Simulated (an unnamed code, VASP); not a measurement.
## ZrN: VASP beside the unnamed code

```xyz
2
Lattice="0.0000 2.3000 2.3000 2.3000 0.0000 2.3000 2.3000 2.3000 0.0000" Properties=species:S:1:pos:R:3 pbc="T T T"
Zr    2.3000    2.3000    2.3000
N     0.0000    0.0000    0.0000
```

Alike in both runs: task single point; functional PBE; k mesh 10 × 10 × 10; occupations gaussian, width 0.011 eV; no spin polarisation.

```csv
,VASP,unnamed code
version,VASP 6.6.1,unnamed code
potentials or method,"VASP PAW PBE potentials, release 64 (Zr_sv, N)",unnamed-code PAW
plane-wave cutoff (eV),520,420
valence electrons in the cell,17,17
```

The unnamed code gave:

| Quantity | Value |
| --- | --- |
| gap on the k mesh at the Fermi level (eV) | none |
| pressure (GPa) | -0.9 |

Task: Estimate VASP's values.

Result: gap on the k mesh at the Fermi level (eV): none; pressure (GPa): -0.6.

A gap of «none» marks a metal or a gap that the smearing closes. With one functional, cell and mesh, what is left measures potentials, basis and numerics.

Caveats: the pressure holds a Pulay correction of +0.4 GPa for the finite cutoff (unnamed code).

How long it took:

- unnamed code: 0.8 s of wall time on 2 threads of an Intel Xeon Platinum 8259CL (Skylake/Cascade Lake), started by `dft run input.yaml --threads 2 --pin off --max-ram 5632MiB --backend cpu --events-out ev --progress --plain --runs-dir out`.

Each time is that of a single run on a shared host, so it is rough. A run may also have computed things that aren't shown. The unnamed code was a development build.
